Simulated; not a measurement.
C2H4 on a (001) slab of MoS$_{2}$ (R3m (No. 160)), 3 planes, outer planes S (top) and S (bottom), 1 a cell of 34.4 Å², relaxed and still whole (its atoms last):

```yaml
crystal:
  lattice:
    - [6.30590, 0.00000, 0.00000]
    - [-3.15295, 5.46107, 0.00000]
    - [0.00000, 0.00000, 21.12723]
  atoms:
    - { symbol: S, position: [0.66667, 0.33333, 0.37866] }
    - { symbol: S, position: [0.66667, 0.83333, 0.37866] }
    - { symbol: S, position: [0.16667, 0.33333, 0.37866] }
    - { symbol: S, position: [0.16667, 0.83333, 0.37866] }
    - { symbol: Mo, position: [0.33326, 0.16659, 0.45297] }
    - { symbol: Mo, position: [0.33312, 0.66658, 0.45261] }
    - { symbol: Mo, position: [0.83344, 0.16678, 0.45294] }
    - { symbol: Mo, position: [0.83347, 0.66673, 0.45296] }
    - { symbol: S, position: [0.66670, 0.33335, 0.52726] }
    - { symbol: S, position: [0.66546, 0.83286, 0.52684] }
    - { symbol: S, position: [0.16710, 0.33408, 0.52706] }
    - { symbol: S, position: [0.16713, 0.83298, 0.52705] }
    - { symbol: C, position: [0.95495, 0.06522, 0.67855] }
    - { symbol: C, position: [0.93760, 0.84574, 0.67737] }
    - { symbol: H, position: [0.82169, 0.09912, 0.65433] }
    - { symbol: H, position: [0.10304, 0.22036, 0.70336] }
    - { symbol: H, position: [0.07012, 0.81064, 0.70144] }
    - { symbol: H, position: [0.78971, 0.69145, 0.65220] }
```

Level of theory: DFT PBE+D3(BJ), scalar-relativistic, plane waves, PAW. Settings: cutoff 420 eV, Γ-centred mesh 3×3×1 on the computed 18-atom cell, Gaussian smearing of 0.05 eV; no spin polarisation. A dipole correction removes the field between periodic images along c.

It binds with 0.26 eV a molecule against the clean slab and the free molecule (no zero-point or thermal terms); its shortest contact is H–S 3.02 Å. Take first-order desorption with no barrier to adsorption, no reaction on the face and an assumed prefactor of 10^13 s⁻¹.

(1) How long does a molecule stay at 400 K?

(2) Where does its peak lie in a desorption experiment heated at 2 K/s?

(3) Is this physisorption or chemisorption?

Answers

(1) τ = ν⁻¹·exp(E/k_BT) with k_BT = 0.0345 eV: E/k_BT = 7.5, so τ ≈ 2×10^-10 s. At about one hit a site a second (10⁻⁶ mbar) the coverage is near τ × 1 s⁻¹, so a layer needs more than atmospheric pressure.

(2) The peak obeys E/(k_B·T_p²) = (ν/β)·exp(−E/k_BT_p). Solving gives T_p ≈ 99 K (E/k_BT_p = 30.4). An error of 0.1 eV in E moves it by about 38 K, and larger molecules have larger prefactors, which lowers it.

(3) The tightest contact, C–S 3.51 Å, is 1.94 times the sum of covalent radii, and deformation and lateral interaction add up to -0.02 eV; under 0.01 e cross the plane between them. This is physisorption.

Wall time of the runs, where recorded: PBE+D3(BJ) single point (3 runs, 6 to 18 atoms), 1.6 to 10 s each on 4 threads; PBE+D3(BJ) cell relaxation (3 atoms), 31 s on one thread; PBE+D3(BJ) relaxation (4 runs, 6 to 18 atoms), 10 s to 9.7 min each on 4 threads. They ran on various Arm Neoverse and Intel Xeon processors. Launch command of the longest: `dft run input.yaml --threads 4 --pin off --max-ram 10240MiB --backend cpu --events-out ev --progress --plain --runs-dir out`. This isn't a like-for-like benchmark. The hosts were shared with other jobs. The program was a development build.
